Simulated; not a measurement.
A surface is cut from this relaxed crystal of GaSb:

```
Ga Sb
1.0
     0.00000   -3.05561   -3.05561
     3.05561    0.00000   -3.05561
     3.05561   -3.05561    0.00000
Ga Sb
1 1
Direct
  0.00000 0.00000 0.00000
  0.75000 0.75000 0.75000
```

Miller indices refer to the conventional cell of F-43m (No. 216), a = 6.111 Å, b = 6.111 Å, c = 6.111 Å, α = 90.00°, β = 90.00°, γ = 90.00°.

The (100) slab of 7 planes, 9.2 Å thick with 15 Å of vacuum as cut; outer planes Ga (top) and Ga (bottom).

Method: DFT PBEsol, scalar-relativistic, plane waves, PAW. Settings: cutoff 420 eV, Γ-centred mesh 8×8×1 on the computed 7-atom cell, Gaussian smearing of 0.10 eV; no spin polarisation. A dipole correction removes the field between periodic images along c.

The slab isn't stoichiometric (Ga4Sb3), so its surface energy depends on the chemical potentials; it is given with the excess atoms taken from the element's standard state, a limit at which the compound may itself be unstable, so the figure can be too low. The work function read from the bulk's Fermi level differs by 0.19 eV, so the slab's middle doesn't match the bulk reference (too thin, or relaxed to another structure or magnetic state).

With the atoms at the bulk's places:

```
Surface energy with the excess atoms taken from the elements : 1.33 J/m²
Work function                                                : 4.47 eV
```

Problem. What changes when all atoms relax within this surface cell and its symmetry?

Solution. The energy falls by 0.047 J/m² a face, and the largest move is 0.15 Å.

```yaml
Surface_energy_with_the_excess_atoms_taken_from_the_elements: 1.29 J/m²
Work_function: 4.46 eV
```

| plane (bottom to top) | atoms | spacing to next, bulk (Å) | relaxed (Å) | change (%) |
| --- | --- | --- | --- | --- |
| 1 | Ga | 1.528 | 1.692 | +10.8 |
| 2 | Sb | 1.528 | 1.519 | -0.6 |
| 3 | Ga | 1.528 | 1.524 | -0.3 |
| 4 | Sb | 1.528 | 1.524 | -0.3 |
| 5 | Ga | 1.528 | 1.519 | -0.6 |
| 6 | Sb | 1.528 | 1.692 | +10.8 |
| 7 | Ga |  |  |  |

Spin-orbit coupling is left out, which matters for the bands of heavy elements.

Timing: 6 of the runs behind this (inputs of 2 to 7 atoms) took 4.8 s to 3.3 min of wall time each (median 22 s), on 1 to 4 threads of Arm Neoverse V2 or Intel Xeon Platinum 8488C (Sapphire Rapids), where recorded. For example: PBEsol cell relaxation (2 atoms), 30 s on one thread; PBEsol single point (2 runs, 2 to 7 atoms), 15 to 47 s each on one thread; PBEsol relaxation (7 atoms), 3.3 min on one thread. The times give a sense of scale, and aren't a controlled comparison. Some hosts were shared, so the times are rough. The program was a development build.
